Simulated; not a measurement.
# TaSeS: squeezing one contact

Aim: change the length of one contact in TaSeS (Ta1–S3) by moving its two atoms, all else held, and follow energy and force. Methods of the runs shown: PAW. Its runs: shortest bond scaled by 1 (PAW); shortest bond scaled by 0.88 (PAW); shortest bond scaled by 0.76 (PAW); shortest bond scaled by 0.7 (PAW); shortest bond scaled by 0.58 (PAW and PAW (partial_waves polarizable)).

Method: DFT, PBEsol, PAW with the program's default frozen-core files, scalar-relativistic.

2 further runs of the same task are left out: 2 that didn't finish.

## Step 1: The starting structure

It takes space group P3m1 (No. 156, trigonal). Conventional cell: a = 3.433 Å, b = 3.433 Å, c = 6.400 Å, α = 90.00°, β = 90.00°, γ = 120.00°. Ta (site symmetry 3m) has 3 S at 2.49 Å and 3 Se at 2.62 Å as nearest neighbours. Around Se (site symmetry 3m) lie 3 Ta at 2.62 Å. Around S (site symmetry 3m) lie 3 Ta at 2.49 Å.

Coordinates:

```
CELL_PARAMETERS angstrom
3.43333 0.00000 0.00000
-1.71666 2.97335 0.00000
0.00000 0.00000 6.39995
ATOMIC_POSITIONS crystal
Ta 0.00000 0.00000 0.01060
Se 0.66667 0.33333 0.74391
S 0.33333 0.66667 0.24549
```

Atoms are numbered in the order of the input: Ta1, Se2, S3.

## Step 2: Shortest bond scaled by 1, PAW

Input file input.yaml:

```yaml
crystal:
  lattice:
    - [3.4333277683, 0.0, 0.0]
    - [-1.7166638842, 2.9733490669, 0.0]
    - [0.0, 0.0, 6.39995]
  atoms:
    - { symbol: Ta, position: [0.0, 0.0, 0.010597] }
    - { symbol: Se, position: [0.6666666667, 0.3333333333, 0.743908] }
    - { symbol: S, position: [0.3333333333, 0.6666666667, 0.245495] }
kpoints:
  mp_grid: { grid: [10, 10, 5] }
scf:
  occupations: { method: fermi_dirac, width: 0.05 }
hamiltonian:
  xc: pbesol
  pseudopotentials: { kind: paw }
output:
  forces: true
  stress: true
  eigenvalues: true
  efg: { contact_densities: true }
  populations: true
```

Launch:

```
dft run input.yaml --threads 1 --pin off --max-ram 3072MiB --backend cpu --events-out ev --progress --plain --runs-dir out
```

Log (excerpt; [...] marks lines left out):

```text
Ta: output.efg is read without spin–orbit coupling, which moves field gradients at and beside such atoms by some per cent and up to a factor of two; PAW files take it under magnetization.noncollinear and magnetization.spin_orbit
[...]
Pseudopotentials: kind: paw
Pseudopotential: Ta, paw, valence charge 13, recommended cutoff 420 eV (normal)
Pseudopotential: Se, paw, valence charge 16, recommended cutoff 420 eV (normal)
Pseudopotential: S, paw, valence charge 6, recommended cutoff 420 eV (normal)
Functional definition: PBEsol
[...]
Crystal: 3 atoms, lattice volume = 65.334 Å³
Basis set: ecut = 420 eV, 1305 PW (Γ), exchange–correlation on 48×48×90 points (8 copies of the dense FFT grid, shifted against one another)
Bands: 22, of which v1, the nominal top of the filled ones, is band 18 counted from 1 (17 counted from 0)
Symmetry: 6 space group operations
Space group: P3m1 (ITA 156), of the structure as read, at distance tolerance 4.0e-5 Å
k-points: 58 of 500 (time reversal used)
[...]
SCF iter   1: F=—  HF=-16118.424807 eV  |F-HF|=—  |Δ(HF+E_count)|=         —  Δρ=4.17e-3  dr2=2.07e-2  ethr=1.77e-3  ⟨swp⟩=5.8  Hψ=6100  notcnv=0
[...]
SCF iter   6: F=-16118.421326 eV  HF=-16118.421326 eV  |F-HF|=6.09e-9  |Δ(HF+E_count)|=   1.01e-8  Δρ=7.07e-6  dr2=2.66e-8  ethr=2.86e-10  ⟨swp⟩=5.8  Hψ=5063  notcnv=0
[...]
SCF converged after 6 iterations
Free energy (F): -16118.421326 eV
[...]
E sigma→0 (E₀):  -16118.415573 eV
Entropy (-TS):   -0.011507 eV (-3.836 meV/atom)
Fermi energy:    10.163976 eV
[...]
--- Forces (eV/Å), atoms counted from 1 ---
  atom   1  Ta     0.00000000     0.00000000    -0.03477623
  atom   2  Se    -0.00000000    -0.00000000     0.45025765
  atom   3  S      0.00000000     0.00000000    -0.41552598
[...]
--- Stress (GPa, compression-positive) ---
       -4.451327       0.000000       0.000000
        0.000000      -4.451327       0.000000
        0.000000       0.000000      -4.176201
  P = ⅓ Tr σ = -4.3596 GPa (-43.596 kbar)
--- PAW observables at the nuclei: V_zz in 10²¹ V/m², potentials from the cell's mean, atoms counted from 1 ---
  atom   1  Ta V_zz =   -16.694439   η = 0.0000   by run symmetry: allowed
            electrostatic potential = -14487.393696 V   contact ρ = 8144150.069501 e/Å³
  atom   2  Se V_zz =    -2.571719   η = 0.0000   by run symmetry: allowed
            electrostatic potential = -4712.919723 V   contact ρ = 262403.005023 e/Å³
  atom   3  S  V_zz =    -0.537545   η = 0.0000   by run symmetry: allowed
            electrostatic potential = -1636.777436 V   contact ρ = 19702.524234 e/Å³
--- Band table (eV; the first three rows and the last of 58) ---
  k-point 0: bands = ["-58.5906", "-37.5983", "-37.5983", "-37.5883", "-37.5883", "-37.5823", "-25.0273", "-25.0273", "-25.0238", "-4.4871", "-2.9830", "3.6524", "6.6993", "6.6993", "8.6786", "9.9712", "9.9712", "10.1845", "10.3710", "10.3710", "13.9804", "13.9804"]
[...]
--- Löwdin populations: 3 sites ---
  site symbol       q [e]
     0     Ta     12.4471
     1     Se     16.1505
     2      S      6.2168
  spilling = 0.005302 (of n_electrons = 35.000000)
```

It took 8.5 s on 1 thread of Intel Xeon Platinum 8488C (Sapphire Rapids), shared host; peak memory 0.55 GiB.

In short: pressure -4.36 GPa; no gap; largest force 0.450 eV/Å; Vzz Ta1 -16.69 (η = 0.00), Se2 -2.57 (η = 0.00), S3 -0.54 (η = 0.00) (10²¹ V/m²).

## Step 3: Shortest bond scaled by 0.88, PAW

input.yaml, as its differences from that of step 2:

```diff
@@ -6,5 +6,5 @@
   atoms:
-    - { symbol: Ta, position: [0.0, 0.0, 0.010597] }
+    - { symbol: Ta, position: [-0.04, -0.02, 0.02469088] }
     - { symbol: Se, position: [0.6666666667, 0.3333333333, 0.743908] }
-    - { symbol: S, position: [0.3333333333, 0.6666666667, 0.245495] }
+    - { symbol: S, position: [0.3733333333, 0.6866666667, 0.23140112] }
 kpoints:
@@ -22 +22,5 @@
   populations: true
+  write_density: true
+  write_potential: true
+  elf: true
+  volumetric_format: npy
```

Launch:

```
dft run input.yaml --threads 1 --pin off --max-ram 3072MiB --backend cpu --events-out ev --progress --plain --runs-dir out
```

Log:

```text
Ta: output.efg is read without spin–orbit coupling, which moves field gradients at and beside such atoms by some per cent and up to a factor of two; PAW files take it under magnetization.noncollinear and magnetization.spin_orbit
Engine: dft
[... 5 set-up lines as earlier in the session ...]
  exchange = pbesol_x
  correlation = pbesol_c
Crystal: 3 atoms, lattice volume = 65.334 Å³
Basis set: ecut = 420 eV, 1305 PW (Γ), exchange–correlation on 48×48×90 points (8 copies of the dense FFT grid, shifted against one another)
Bands: 22, of which v1, the nominal top of the filled ones, is band 18 counted from 1 (17 counted from 0)
Symmetry: 2 space group operations
Space group: Cm (ITA 8), of the structure as read, at distance tolerance 4.0e-5 Å
k-points: 141 of 500 (time reversal used)
Non-local potential: Ta, projectors of the file, l = 0: 3, l = 1: 2, l = 2: 2, l = 3: 1
Non-local potential: Se, projectors of the file, l = 0: 2, l = 1: 2, l = 2: 3, l = 3: 1
Non-local potential: S, projectors of the file, l = 0: 2, l = 1: 2, l = 2: 2
PAW form: soft (Blöchl's): semilocal exchange-correlation on the pseudo side does not see the compensation charge
PAW frozen core: Ta, regenerated for the run's functional, and the local potential with it (the file was generated under x = pbe(κ = 0.804, μ = 0.2195149727645171), c = pbe(β = 0.06672455060314922))
PAW frozen core: Se, regenerated for the run's functional, and the local potential with it (the file was generated under x = pbe(κ = 0.804, μ = 0.2195149727645171), c = pbe(β = 0.06672455060314922))
PAW frozen core: S, regenerated for the run's functional, and the local potential with it (the file was generated under x = pbe(κ = 0.804, μ = 0.2195149727645171), c = pbe(β = 0.06672455060314922))
PAW one-centre angular grid: Ta, 590 points (default); XC on 64 Gauss nodes
PAW one-centre angular grid: Se, 590 points (default); XC on 64 Gauss nodes
PAW one-centre angular grid: S, 110 points (default); XC on 64 Gauss nodes
Initial density: superposition of atomic densities (neutral atoms: chi_scale 0, normalization atom), corrected by the library's trained network
Initial wavefunctions: pseudopotential atomic-orbital guess
Functional: x = pbesol(κ = 0.804, μ = 0.12345679012345678), c = pbesol(β = 0.046)
SCF iter   1: F=—  HF=-16117.963445 eV  |F-HF|=—  |Δ(HF+E_count)|=         —  Δρ=5.87e-3  dr2=5.50e-2  ethr=1.77e-3  ⟨swp⟩=6.0  Hψ=14990  notcnv=0
preconditioner: auto → LDOS  [metal: Δε(μ)=0.002 eV  Ē_g=8.491 eV  σ=0.050 eV  W_gap=0.01  n_scr=22 (ndim 8)  ℏωp=18.9 eV  f_vac=0.061  D(μ)=2.50/eV (n_scr^D=22)  β→1.0]
SCF iter   2: F=—  HF=-16117.954920 eV  |F-HF|=—  |Δ(HF+E_count)|=   8.52e-3  Δρ=2.07e-3  dr2=1.78e-3  ethr=1.57e-4  ⟨swp⟩=2.7  Hψ=6585  notcnv=0
SCF iter   3: F=—  HF=-16117.954434 eV  |F-HF|=—  |Δ(HF+E_count)|=   4.86e-4  Δρ=7.92e-4  dr2=9.76e-4  ethr=5.09e-6  ⟨swp⟩=2.0  Hψ=5476  notcnv=0
SCF iter   4: F=—  HF=-16117.954178 eV  |F-HF|=—  |Δ(HF+E_count)|=   2.56e-4  Δρ=3.86e-4  dr2=2.11e-4  ethr=2.79e-6  ⟨swp⟩=2.0  Hψ=5010  notcnv=0
SCF iter   5: F=—  HF=-16117.954141 eV  |F-HF|=—  |Δ(HF+E_count)|=   3.71e-5  Δρ=9.84e-5  dr2=1.37e-5  ethr=6.03e-7  ⟨swp⟩=2.2  Hψ=3831  notcnv=0
SCF iter   6: F=—  HF=-16117.954135 eV  |F-HF|=—  |Δ(HF+E_count)|=   5.80e-6  Δρ=2.22e-5  dr2=5.18e-7  ethr=3.90e-8  ⟨swp⟩=2.4  Hψ=4052  notcnv=0
SCF iter   7: F=-16117.954135 eV  HF=-16117.954135 eV  |F-HF|=1.57e-8  |Δ(HF+E_count)|=   9.84e-8  Δρ=4.36e-6  dr2=2.43e-8  ethr=2.86e-10  ⟨swp⟩=10.0  Hψ=23323  notcnv=0
SCF 1 converged in 7 iterations: F = -16117.954135 eV  dr2 = 2.43e-8
  Residual-converged pass: ⟨swp⟩=1.0  Hψ=3666  notcnv=0  max |occ|·‖R‖ = 7.1e-9 eV (tolerance 1.0e-8 eV)  dr2=2.43e-8  dr2_onsite=2.51e-10  max |Δocc| = 4.6e-11
SCF converged after 7 iterations
Free energy (F): -16117.954135 eV
Harris-Foulkes:  -16117.954135 eV  (|F-HF|=1.57e-8)
Internal energy: -16117.934574 eV  (E = F + TS)
E sigma→0 (E₀):  -16117.944355 eV
Entropy (-TS):   -0.019561 eV (-6.520 meV/atom)
Fermi energy:    10.310788 eV
--- Per-component energies (eV) ---
  E_band       = -568.231628
  E_kinetic    = 593.332929
  E_local      = -4008.414723  (includes V_loc(G=0)·N_el)
  E_nonlocal   = -546.275839
  E_hartree    = 1843.125655
  E_xc         = -417.035183
  E_vxc        = -390.002499  (∫ρ·V_xc dr)
  E_paw        = -10725.023356  (= ΣΔE_a)
  E_vpaw       = 96.882883  (= ΣTr[D̂ρ^β])
  E_aug_tail   = -0.000442  (compensation charges beyond the density's cutoff)
  E_ewald      = -2858.927662
  E_core_change = 1.284046  (= ΣΔE_core)
  E_smearing   = -0.019561  (= −TS)
  E_closure    = 0.000000  (closes the sum)
  Σ components = -16117.954135   (vs F -16117.954135, Δ=0.00e0)
--- Forces (eV/Å), atoms counted from 1 ---
  atom   1  Ta     2.31992321     1.33940829    -3.50796389
  atom   2  Se     0.02904344     0.01676824     1.07782318
  atom   3  S     -2.34898098    -1.35618480     2.42995768
  max |Σ_I F_I| component: 1.83e-4 eV/Å
--- Stress (GPa, compression-positive) ---
        4.505334       4.883398      -7.708519
        4.883398      -1.133528      -4.450515
       -7.708519      -4.450516       2.417063
  P = ⅓ Tr σ = 1.9296 GPa (19.296 kbar)
--- PAW observables at the nuclei: V_zz in 10²¹ V/m², potentials from the cell's mean, atoms counted from 1 ---
  atom   1  Ta V_zz =   -19.984465   η = 0.2906   by run symmetry: allowed
            electrostatic potential = -14487.784133 V   contact ρ = 8144165.267223 e/Å³
  atom   2  Se V_zz =    -3.600682   η = 0.8910   by run symmetry: allowed
            electrostatic potential = -4712.983408 V   contact ρ = 262404.895571 e/Å³
  atom   3  S  V_zz =    -6.763622   η = 0.0076   by run symmetry: allowed
            electrostatic potential = -1636.767508 V   contact ρ = 19700.985273 e/Å³
--- Band table (eV; the first three rows and the last of 141) ---
  k-point 0: bands = ["-58.3721", "-37.5109", "-37.5092", "-37.4999", "-37.4928", "-37.4877", "-24.9861", "-24.8421", "-24.8027", "-4.6543", "-3.0658", "3.6199", "5.9622", "6.2300", "8.1927", "9.6149", "9.7019", "10.6920", "11.0469", "11.0724", "13.7851", "13.8980"]
  k-point 1: bands = ["-58.3721", "-37.5109", "-37.5092", "-37.4999", "-37.4928", "-37.4877", "-24.9860", "-24.8421", "-24.8027", "-4.6074", "-3.1520", "3.8480", "5.9524", "6.2348", "7.7411", "9.5918", "9.6442", "10.7701", "11.0562", "11.1906", "13.8451", "13.9816"]
  k-point 2: bands = ["-58.3721", "-37.5109", "-37.5092", "-37.4999", "-37.4928", "-37.4877", "-24.9861", "-24.8421", "-24.8027", "-4.5199", "-3.3010", "4.3152", "5.9053", "6.2428", "7.0292", "9.5548", "9.6025", "10.7756", "11.0316", "11.3954", "13.9530", "14.1193"]
  k-point 140: bands = ["-58.3627", "-37.5104", "-37.5068", "-37.5007", "-37.4930", "-37.4870", "-25.1882", "-24.8585", "-24.8347", "-3.2669", "-2.3689", "3.4755", "5.3672", "6.1046", "6.4364", "7.6899", "8.6905", "8.9811", "12.3591", "12.6250", "13.7819", "14.4398"]
--- Löwdin populations: 3 sites ---
  site symbol       q [e]
     0     Ta     12.5112
     1     Se     16.1704
     2      S      6.1259
  spilling = 0.005499 (of n_electrons = 35.000000)
```

It took 17 s on 1 thread of Intel Xeon Platinum 8488C (Sapphire Rapids), shared host; peak memory 0.6 GiB.

Read from it: pressure 1.93 GPa; no gap; largest force 4.414 eV/Å; Vzz Ta1 -19.98 (η = 0.29), Se2 -3.60 (η = 0.89), S3 -6.76 (η = 0.01) (10²¹ V/m²).

The fields are shown in the conventional cell of this run's space group, carried over from its grid by interpolation.

Density in a lattice plane of the grid's cell (edges 5.95 and 6.40 Å, at 0.500 of the third edge), which holds Ta and Se and S.

Values in e/Å³, 12 rows by 12 columns:
```
 0.22  0.12  0.09  0.14  0.36  1.76  2.45  0.98  0.32  0.39  0.47  0.39
 0.38  0.12  0.07  0.11  0.19  0.25  0.25  0.25  0.46  1.42  4.18  1.39
 0.50  0.12  0.06  0.09  0.14  0.13  0.11  0.17  0.56  6.87 41.04  6.85
 0.35  0.08  0.04  0.05  0.07  0.07  0.05  0.10  0.37  1.95  7.10  1.95
 0.12  0.04  0.02  0.03  0.03  0.03  0.02  0.04  0.12  0.34  0.51  0.34
 0.04  0.03  0.04  0.04  0.02  0.01  0.01  0.02  0.03  0.06  0.07  0.06
 0.05  0.15  0.25  0.20  0.09  0.03  0.02  0.02  0.02  0.03  0.03  0.03
 0.17  0.65  1.07  0.90  0.36  0.11  0.05  0.05  0.06  0.04  0.03  0.04
 0.33  1.02  0.32  0.95  0.82  0.27  0.14  0.13  0.12  0.08  0.05  0.09
 0.34  0.95  0.91  1.26  0.94  0.83  0.99  0.43  0.18  0.11  0.08  0.12
 0.24  0.43  0.65  0.69  0.99  3.78  4.44  2.32  0.27  0.13  0.11  0.14
 0.18  0.17  0.19  0.24  1.04  4.32  3.83  3.13  0.33  0.17  0.18  0.19
```
Columns run along the first of these edges and rows up along the second, over one cell in 12 and 12 even steps from the bottom left corner. Atoms in the plane (fractional): Ta at (0.48, 0.02), Se at (0.83, 0.74), S at (0.19, 0.23).

ELF in the same plane.

Ten even steps from '0' (0.01) to '9' (0.92):
```
3211111257777622455554
5311111124554225677776
6410011221111257877777
7520011222111478853367
7520001111112478741157
8510000111101478864478
8510000000000368998898
7300000000000158999998
3100000000000025788886
0000100000000001245531
0146664210000000000000
2689998741000000000000
6899999873100000000002
7998679985211110000003
7873027985211111000014
7872027973111111100014
6887578743564211111124
5678887446777521111223
3456663366216731122233
3223331376216731233333
```
Columns run along the first of these edges and rows up along the second, over one cell in 22 and 20 even steps from the bottom left corner. Atoms in the plane (fractional): Ta at (0.48, 0.02), Se at (0.83, 0.74), S at (0.19, 0.23).

Both are smooth fields of the valence electrons: close to the nuclei they are not physical.

Maxima of ELF outside the ion cores: 0.93 beside S, off the lines to its neighbours, 1.0 Å from S; 0.87 beside Se, off the lines to its neighbours, 1.0 Å from Se.

(Continued in part 2 of 2.)
